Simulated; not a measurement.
Where the states of TlPd₃ lie

```yaml
crystal:
  lattice:
    - [-2.07300, 2.07300, 3.74850]
    - [2.07300, -2.07300, 3.74850]
    - [2.07300, 2.07300, -3.74850]
  atoms:
    - { symbol: Tl, position: [0.00000, 0.00000, 0.00000] }
    - { symbol: Pd, position: [0.75000, 0.25000, 0.50000] }
    - { symbol: Pd, position: [0.25000, 0.75000, 0.50000] }
    - { symbol: Pd, position: [0.50000, 0.50000, 0.00000] }
```

The geometry is COD entry 1522856, unchecked; take it as a test cell.

Spin polarisation is left out, and whether a magnetic state lies lower isn't shown here.

Spin–orbit coupling is left out, though it moves levels of the heavy atoms by tenths of an eV or more.

Theory: DFT, PBE, all-electron LAPW, scalar-relativistic.

Settings: a Γ-centred 12×12×12 k mesh, Fermi–Dirac smearing of 0.08 eV, basis error target 1 meV/atom, no spin polarisation.

States per eV and cell, averaged over 0.4 eV, from -9.4 to 6.0 eV, with energies (bin centres) from the Fermi level; empty bins are left out. The partial columns, the largest 5 alone, are projections on Löwdin-orthogonalised atomic shells (those that the program's projection atoms carry: the occupied ones and, for some elements, an empty d or f shell; other empty shells have no column), summed over atoms of an element. Weights on diffuse s and p shells depend on that basis and aren't pure angular character.

| E (eV) | total | Pd 4d | Tl 6p | Tl 6s | Tl 5d | Pd 4s |
| --- | --- | --- | --- | --- | --- | --- |
| -9.3 | 0.14 | 0.00 | 0.03 | 0.10 | 0.00 | 0.00 |
| -8.9 | 0.34 | 0.01 | 0.10 | 0.21 | 0.00 | 0.01 |
| -8.5 | 0.53 | 0.04 | 0.14 | 0.32 | 0.00 | 0.01 |
| -8.1 | 0.87 | 0.11 | 0.17 | 0.55 | 0.00 | 0.01 |
| -7.7 | 2.20 | 0.51 | 0.18 | 1.45 | 0.01 | 0.01 |
| -7.3 | 0.93 | 0.33 | 0.02 | 0.57 | 0.00 | 0.00 |
| -5.3 | 0.36 | 0.18 | 0.17 | 0.00 | 0.00 | 0.01 |
| -4.9 | 3.23 | 1.66 | 1.40 | 0.04 | 0.01 | 0.07 |
| -4.5 | 1.73 | 1.08 | 0.58 | 0.01 | 0.01 | 0.02 |
| -4.1 | 5.38 | 4.50 | 0.74 | 0.02 | 0.05 | 0.02 |
| -3.7 | 9.91 | 9.09 | 0.58 | 0.04 | 0.10 | 0.02 |
| -3.3 | 6.91 | 6.39 | 0.35 | 0.04 | 0.05 | 0.01 |
| -2.9 | 7.70 | 7.11 | 0.41 | 0.04 | 0.04 | 0.00 |
| -2.5 | 6.09 | 5.49 | 0.42 | 0.07 | 0.03 | 0.00 |
| -2.1 | 6.47 | 6.02 | 0.29 | 0.06 | 0.04 | 0.00 |
| -1.7 | 7.34 | 6.85 | 0.25 | 0.09 | 0.05 | 0.00 |
| -1.3 | 10.20 | 9.67 | 0.28 | 0.12 | 0.05 | 0.00 |
| -0.9 | 4.40 | 4.06 | 0.17 | 0.08 | 0.02 | 0.00 |
| -0.5 | 6.31 | 5.90 | 0.25 | 0.07 | 0.01 | 0.00 |
| -0.1 | 1.80 | 1.25 | 0.41 | 0.07 | 0.00 | 0.00 |
| 0.3 | 1.26 | 0.68 | 0.41 | 0.08 | 0.00 | 0.00 |
| 0.7 | 1.17 | 0.54 | 0.45 | 0.08 | 0.00 | 0.00 |
| 1.1 | 1.51 | 0.61 | 0.66 | 0.10 | 0.00 | 0.00 |
| 1.5 | 1.35 | 0.45 | 0.63 | 0.10 | 0.00 | 0.00 |
| 1.9 | 1.26 | 0.35 | 0.61 | 0.11 | 0.00 | 0.00 |
| 2.3 | 1.19 | 0.28 | 0.58 | 0.10 | 0.00 | 0.00 |
| 2.7 | 1.13 | 0.21 | 0.53 | 0.08 | 0.00 | 0.00 |
| 3.1 | 0.89 | 0.14 | 0.43 | 0.05 | 0.00 | 0.00 |
| 3.5 | 0.84 | 0.12 | 0.41 | 0.04 | 0.00 | 0.00 |
| 3.9 | 0.94 | 0.11 | 0.37 | 0.04 | 0.00 | 0.00 |
| 4.3 | 1.46 | 0.13 | 0.41 | 0.06 | 0.00 | 0.00 |
| 4.7 | 0.99 | 0.08 | 0.29 | 0.03 | 0.00 | 0.00 |
| 5.1 | 0.92 | 0.06 | 0.23 | 0.02 | 0.00 | 0.00 |
| 5.5 | 0.96 | 0.04 | 0.18 | 0.02 | 0.00 | 0.00 |
| 5.9 | 1.33 | 0.04 | 0.13 | 0.02 | 0.00 | 0.00 |

Question: Which of the resolved shells contributes most within 0.3 eV of the Fermi level?

Answer: Pd 4d, with 66 % of all states there; Tl 6p follows with 25 %.

Question: Where is the centre of the filled Pd 4d states between -14 eV and the top of the filled states?

Answer: -2.52 eV from the Fermi level.

Cost: the run behind this (4 atoms in its input) took 6.5 min of wall time on one thread of Arm Neoverse V2, with a peak memory of 1.8 GiB. Command: `dft run input.yaml --threads 1 --pin off --max-ram 4096MiB --backend cpu --events-out ev --progress --plain --runs-dir out`. The host was shared with other jobs. The program was a development build.
